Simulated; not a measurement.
PIr2:

```
Ir P
1.0
     0.00000    2.76750    2.76750
     2.76750    0.00000    2.76750
     2.76750    2.76750    0.00000
Ir P
2 1
Direct
  0.75000 0.75000 0.75000
  0.25000 0.25000 0.25000
  0.00000 0.00000 0.00000
```

```yaml
Program: an electronic-structure code
Task: relaxation of cell and atoms
Functional: BLYP
Dispersion: D4
Potentials_or_basis: built-in PAW
Cutoff: "420 eV (not typed: the program's choice for these potentials)"
k_mesh: 8 × 8 × 8
Occupations: fermi-dirac, width 0.05 eV
Spin: no spin polarisation
```

At the start: volume 14.13 Å³/atom.

Question: How do energy, volume and symmetry change on relaxing?

Answer: It ends after 4 steps and the volume is 14.37 Å³/atom (+1.7 %); space group Fm-3m (No. 225, to 0.05 Å).

Step by step:
```
step  energy change (eV)  largest force (eV/Å)  volume (Å³)
   1              0.0000                0.0000        42.39
   2             -0.0089                0.0000        43.31
   3             -0.0099                0.0000        43.10
   4             -0.0102                0.0000        43.10
```

Final structure:
```cif
data_structure
_symmetry_space_group_name_H-M 'P 1'
_symmetry_Int_Tables_number 1
_cell_length_a 3.9354
_cell_length_b 3.9354
_cell_length_c 3.9354
_cell_angle_alpha 60.000
_cell_angle_beta 60.000
_cell_angle_gamma 60.000
_cell_volume 43.10
loop_
_atom_site_label
_atom_site_type_symbol
_atom_site_fract_x
_atom_site_fract_y
_atom_site_fract_z
_atom_site_occupancy
Ir1 Ir 0.75000 0.75000 0.75000 1
Ir2 Ir 0.25000 0.25000 0.25000 1
P1 P 0.00000 0.00000 0.00000 1
```

Caveat: the plane-wave basis is chosen anew once the cell has moved, so the energies of steps on either side of that aren't comparable; the PAW data sets come from PBE, with cores solved anew for the run's functional, which leaves a small shift of forces and pressure.

The BLYP+D4 cell relaxation behind this (3 atoms in its input) took 3.6 s on 2 threads of AMD EPYC 7R43 (Zen 3), with a peak memory of 0.38 GiB. Launch command: `dft run input.yaml --threads 2 --pin off --max-ram 5632MiB --backend cpu --events-out ev --progress --plain --runs-dir out`. The host was shared with other jobs. The program was a development build.
